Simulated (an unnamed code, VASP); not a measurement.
# One calculation of In3GaN4, two programs

```xyz
16
Lattice="6.9715 0.0000 0.0000 -3.4857 6.0375 0.0000 0.0000 0.0000 5.6681" Properties=species:S:1:pos:R:3 pbc="T T T"
In   -1.7121    5.0135    2.8288
In    1.7121    5.0135    2.8288
In    0.0000    2.0480    2.8288
In    3.4857    3.9895    5.6629
In    1.7736    1.0240    5.6629
In    5.1978    1.0240    5.6629
Ga    3.4857    2.0125    2.8306
Ga    0.0000    4.0250    5.6646
N    -1.6352    4.9691    5.0206
N     1.6352    4.9691    5.0206
N     0.0000    2.1368    5.0206
N     3.4857    2.0125    4.7956
N     0.0000    4.0250    1.9616
N     3.4857    3.9007    2.1866
N     1.8505    1.0684    2.1866
N     5.1210    1.0684    2.1866
```

The cell comes from a database or a generator and needn't be the stable form of this composition.

Alike in both runs: task electric field gradients; functional PBE; k mesh 5 × 5 × 5; occupations fermi-dirac, width 0.02 eV; no spin polarisation.

```csv
,VASP,unnamed code
version,VASP 6.6.1,unnamed code
potentials or method,"VASP PAW PBE potentials, release 64 (In_d, Ga_d, N)","plane-wave PAW, scalar-relativistic"
plane-wave cutoff (eV),520,420
valence electrons in the cell,144,144
```

The unnamed code gave:

| Quantity | Value |
| --- | --- |
| pressure (GPa) | -0.2 |
| largest component of the traceless stress (GPa) | 0.14 |
| rms of the force components (eV/Å) | 0.026 |
| Vzz of the field gradient on the site that differs most (V/Å²) | 36.9 |

Task: Estimate VASP's values.

Result: Pressure (GPa): 0.0; largest component of the traceless stress (GPa): 0.12; rms of the force components (eV/Å): 0.021; Vzz of the field gradient on the site that differs most (V/Å²): 32.5.

Atom by atom the forces differ by 0.005 eV/Å (rms over components). With one functional, cell and mesh, what is left measures potentials, basis and numerics. The unnamed code warned: «gradients_without_spin_orbit».

How long it took:

|  | VASP | unnamed code |
| --- | --- | --- |
| wall time | not given | 55 s |
| run on | 1 core | 1 thread |
| processor | AMD EPYC 9R14 (Zen 4) | Arm Neoverse V1 |
| launch command | `mpirun -np 1 vasp_std > vasp.out` | `dft run input.yaml --threads 1 --pin off --max-ram 2560MiB --backend cpu --events-out ev --progress --plain --runs-dir out` |

Each run was timed once on a host shared with other jobs, which can slow it. A run may also have computed things that aren't shown. The unnamed code was a development build.
